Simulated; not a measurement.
# PtSeS: a single-point run

Wanted: a converged single-point run for PtSeS, and a check of what comes out. The structure is shown as the input types it.

Computed with an electronic-structure code (density functional or hybrid calculation with the settings of its input, plane waves (as first typed), unless a step's input says otherwise).

1 further run of the same task is left out (it didn't finish).

## 1. Starting point

Symmetry: P3m1, No. 156, trigonal system. Conventional cell: a = 3.642 Å, b = 3.642 Å, c = 5.172 Å, α = 90.00°, β = 90.00°, γ = 120.00°. Pt (site symmetry 3m) is surrounded by 3 S at 2.42 Å and 3 Se at 2.49 Å. Se (site symmetry 3m) is surrounded by 3 Pt at 2.49 Å. S (site symmetry 3m) has 3 Pt at 2.42 Å as nearest neighbours.

As a file:

```
CELL_PARAMETERS angstrom
3.64192 0.00000 0.00000
-1.82096 3.15399 0.00000
0.00000 0.00000 5.17210
ATOMIC_POSITIONS crystal
Pt 0.33333 0.66667 0.00794
Se 0.00000 0.00000 0.75170
S 0.66667 0.33333 0.24036
```

## 2. Running it

input.yaml

```yaml
crystal:
  lattice:
    - [3.6419183318, 0.0, 0.0]
    - [-1.8209591659, 3.1539937938, 0.0]
    - [0.0, 0.0, 5.1721003778]
  atoms:
    - { symbol: Pt, position: [0.3333333333, 0.6666666667, 0.0079363738] }
    - { symbol: Se, position: [0.0, 0.0, 0.7517038697] }
    - { symbol: S, position: [0.6666666667, 0.3333333333, 0.2403597565] }
kpoints:
  mp_grid: { grid: [6, 6, 4] }
hamiltonian:
  xc: r2scan
scf:
  occupations: { method: fixed }
  n_extra_bands: 4
  max_iter: 95
output:
  forces: true
  stress: true
  eigenvalues: true
basis:
  ecutwfc: 120
```

The run is started by

```sh
$ dft run input.yaml --threads 4 --pin off --max-ram 4608MiB --backend cpu --events-out ev --progress --plain --runs-dir out
```

Q: Will this input give a usable result? If not, why, and what should change?

The program finished normally, with warnings (cutoff below recommended). It gives a largest force of 2.9 eV/Å, which is large; a structure far from rest gives such values too, whatever the setting.

Look at the input: basis.ecutwfc is 120. With so few plane waves the basis is incomplete by a wide margin. The potentials' recommended cutoff is 500 eV.

To check: delete basis.ecutwfc (the default then holds).

Timing: of two timed runs behind this (inputs of 3 atoms), the shorter took 1.4 s of wall time and the longer 4.5 s, on 4 threads of Arm Neoverse N1. Among them: r2SCAN single point, 4.5 s. The hosts were shared with other jobs. The program was a development build.
